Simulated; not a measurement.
**Ti2Pd under changes of volume**

One of the cells (15.999 Å³/atom); the others are scaled copies at fixed shape and fractional positions:

```
Pd Ti
1.0
    -1.54500    1.54500    5.02700
     1.54500   -1.54500    5.02700
     1.54500    1.54500   -5.02700
Pd Ti
1 2
Direct
  0.00000 0.00000 0.00000
  0.66000 0.66000 0.00000
  0.34000 0.34000 0.00000
```

| Property | Result |
| --- | --- |
| Program | unnamed code |
| Functional | PBEsol |
| Potentials or basis | built-in PAW |
| Cutoff | 420 eV (not typed: the program's choice for these potentials) |
| k mesh | 12 × 12 × 12 |
| Occupations | fermi-dirac, width 0.05 eV |
| Spin | no spin polarisation |

```tsv
volume (Å³/atom)	energy over the lowest point (meV/atom)	pressure (GPa)	largest force (eV/Å)
15.039	11.99	6.7	0.831
15.359	2.45	3.0	0.750
15.679	0.00	-0.4	0.677
15.999	3.91	-3.4	0.611
16.319	13.53	-6.1	0.552
16.639	?	?	?
16.959	47.58	-10.7	0.451
```

Task: What does the run at 16.639 Å³/atom give?

Result: Energy over the lowest point 28.26 meV/atom; pressure -8.5 GPa; largest force 0.499 eV/Å.

Worked out: A Birch-Murnaghan fit of order 3 (a polynomial in V^(-2/3)) to the other rows has its minimum at 15.64 Å³/atom with B0 = V·E''(V) = 158 GPa and B' = 4.3 at fixed shape and positions, which overstates the stiffness. It gives 28.26 meV/atom at 16.639 Å³/atom, against the run's 28.26, and -dE/dV = -8.6 GPa, against -8.5.

Energies are extrapolated to zero smearing.

Caveats: the PAW data sets come from PBE, with cores solved anew for the run's functional, which leaves a small shift of forces and pressure.

Run times: 7 timed runs behind this (PBEsol single point; inputs of 3 atoms) needed 10 to 15 s of wall time each (median 11 s), on 2 threads of Intel Xeon at 2.5 GHz (Skylake/Cascade Lake). Launch command: `dft run input.yaml --threads 2 --pin off --max-ram 5632MiB --backend cpu --events-out ev --progress --plain --runs-dir out`. The hosts were shared, so the times are rough. The program was a development build.
